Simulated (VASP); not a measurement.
The system is ZrSe3.

```
CELL_PARAMETERS angstrom
5.41090 0.00000 0.00000
0.00000 3.74880 0.00000
-1.22942 0.00000 9.36363
ATOMIC_POSITIONS crystal
Zr 0.28500 0.25000 0.65600
Zr 0.71500 0.75000 0.34400
Se 0.76200 0.25000 0.55400
Se 0.23800 0.75000 0.44600
Se 0.45600 0.25000 0.17400
Se 0.54400 0.75000 0.82600
Se 0.88800 0.25000 0.16900
Se 0.11200 0.75000 0.83100
```

| Item | Value |
| --- | --- |
| Program | VASP 6.6.1 |
| Task | relaxation of cell and atoms |
| Functional | PBEsol |
| Potentials or basis | VASP PAW PBE potentials, release 64 (Zr_sv, Se) |
| Cutoff | 600 eV |
| k mesh | 6 × 8 × 4 |
| Occupations | gaussian, width 0.03 eV |
| Spin | no spin polarisation |

At the start: pressure -0.2 GPa; volume 23.74 Å³/atom.

Q: Where does the relaxation end?

A: Over 12 steps the energy falls by 3.2 meV/atom and the volume is 23.41 Å³/atom (-1.4 %); space group P2_1/m (No. 11, to 0.05 Å).

Step by step:
```csv
step,energy change (eV),largest force (eV/Å),pressure (GPa),volume (Å³)
1,0.0000,0.3244,-0.22,189.94
2,-0.0163,0.1128,-0.44,189.02
3,-0.0170,0.0983,-0.50,188.77
4,-0.0229,0.1022,0.50,186.27
5,-0.0237,0.0584,0.24,186.90
6,-0.0251,0.0603,-0.05,187.29
7,-0.0251,0.0522,-0.02,187.25
8,-0.0254,0.0345,-0.03,187.21
9,-0.0255,0.0327,-0.03,187.17
10,-0.0257,0.0125,0.08,187.04
11,-0.0257,0.0133,0.08,187.04
12,-0.0258,0.0060,0.01,187.25
```

Final structure:
```
Zr Se
1.0
     5.35171    0.00000    0.00073
     0.00000    3.72445    0.00000
    -1.21465    0.00000    9.39397
Zr Se
2 6
Direct
  0.28564 0.25000 0.65725
  0.71436 0.75000 0.34275
  0.76291 0.25000 0.55524
  0.23709 0.75000 0.44476
  0.45035 0.25000 0.17488
  0.54965 0.75000 0.82512
  0.89432 0.25000 0.16978
  0.10568 0.75000 0.83022
```

Caveat: the PAW data sets were made with another functional, which shifts forces and pressure a little; this functional lacks dispersion, which binds the layers, so the pressure and a relaxed spacing across them are unreliable.

Cost: the PBEsol cell relaxation behind this (8 atoms in its input) needed 18 min of wall time on 4 MPI ranks of Intel Xeon Platinum 8259CL (Skylake/Cascade Lake). The command was `mpirun -np 4 vasp_std > vasp.out`. The host was shared with other jobs.
